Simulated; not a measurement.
Li2GeF6: 73Ge NMR of the central transition

Cell: a Materials Project structure (computed, not necessarily an observed phase), atoms as given.

Space group P4_2/mnm (No. 136); a = 4.5379, c = 8.7233 Å.

```csv
site,Wyckoff,site symmetry,x,y,z
Li,4e,2.mm,0.0000,0.0000,0.3379
Ge,2a,m.mm,0.0000,0.0000,0.0000
F7,4f,m.2m,0.2176,0.7824,0.5000
F8,8j,..m,0.6917,0.6917,0.6520
```

One atom of each set is listed.

The numbers come from a DFT calculation (PBE, plane waves and PAW, scalar-relativistic, 420 eV cutoff, Γ-centred 5×5×3 k-points, Fermi–Dirac smearing 0.02 eV).

73Ge has I = 9/2 and Q = -196.0 mb (Pyykkö 2018); at 28.2 T its Larmor frequency is ν₀ = 42.0 MHz. Only the quadrupole interaction is simulated: positions count from each site's isotropic chemical shift, and J coupling is left out, as are shift anisotropy and dipolar coupling, which fast spinning averages.

Q: Simulate the second-order pattern (fast magic-angle spinning, Gaussian broadening 0.2 kHz) of site Ge (6 F at 1.81 Å).

A: The calculation gives C_Q = 6.31 MHz and η = 0.33, so ν_Q = 0.263 MHz and the centre of gravity lies at -32.5 ppm (-1.36 kHz).

```csv
offset (kHz),height
-3.521,0
-3.430,1
-3.340,5
-3.250,8
-3.160,9
-3.070,9
-2.980,9
-2.890,9
-2.800,10
-2.709,10
-2.619,11
-2.529,15
-2.439,25
-2.349,36
-2.259,43
-2.169,49
-2.079,58
-1.988,75
-1.898,92
-1.808,91
-1.718,79
-1.628,71
-1.538,68
-1.448,66
-1.357,66
-1.267,67
-1.177,70
-1.087,74
-0.997,83
-0.907,96
-0.817,100
-0.727,89
-0.636,76
-0.546,67
-0.456,61
-0.366,55
-0.276,42
-0.186,21
-0.096,5
-0.005,1
```

At this cell the PBE pressure is 6 GPa, so with PBE the cell would grow if it were relaxed. The entry's cell may itself be off. The largest force is 0.3 eV/Å, so the atoms aren't at the calculated equilibrium and relaxing them would move these values.

Cost: the run behind this (18 atoms in its input) needed 18 s of wall time on one thread of Intel Xeon Platinum 8259CL (Skylake/Cascade Lake), with a peak memory of 0.58 GiB. Launch command: `dft run input.yaml --threads 1 --pin off --max-ram 2560MiB --backend cpu --events-out ev --progress --plain --runs-dir out`. The host was shared with other jobs. The program was a development build.
